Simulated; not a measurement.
BrF5: crystal against free molecules

Computed with DFT PBE+D3(BJ), scalar-relativistic, plane waves, PAW.

Cutoff 420 eV; k points 4×4×4 on the computed 12-atom cell (Γ-centred); Gaussian smearing, width 0.02 eV; no spin polarisation.

The relaxed primitive cell holds 2 BrF5 (symmetry kept; residual pressure 0.00 GPa). Each molecule is also computed alone in a box with 9 Å or more between images, first as cut from the crystal, then relaxed.

```cif
data_structure
_symmetry_space_group_name_H-M 'Cmc2_1'
_symmetry_Int_Tables_number 36
_cell_length_a 6.9080
_cell_length_b 7.6773
_cell_length_c 7.6067
_cell_angle_alpha 90.000
_cell_angle_beta 90.000
_cell_angle_gamma 90.000
_cell_volume 403.42
loop_
_atom_site_label
_atom_site_type_symbol
_atom_site_symmetry_multiplicity
_atom_site_Wyckoff_symbol
_atom_site_fract_x
_atom_site_fract_y
_atom_site_fract_z
_atom_site_occupancy
Br1 Br 4 a 0.50000 0.32983 0.24383 1
F1 F 8 b 0.26229 0.81861 0.25586 1
F2 F 4 a 0.50000 0.82002 0.91611 1
F3 F 4 a 0.50000 0.85511 0.59830 1
F4 F 4 a 0.50000 0.50200 0.92004 1
```

The lattice energy is -0.348 eV (-33.6 kJ/mol) a molecule against the relaxed free molecules, without zero-point or thermal terms. Free molecules keep the site symmetry that they have in the crystal, and one conformer stands for all of a formula. The molecules are strained by 0.019 eV each in the crystal, which takes 100.9 Å³ a molecule. The gap on the mesh is 3.45 eV in the crystal and 3.94 eV between the free molecule's highest filled and lowest empty level.

Cost: 3 runs of about 0.88 core-minutes in all, on Intel Xeon Platinum 8581C (Emerald Rapids) (shared hosts).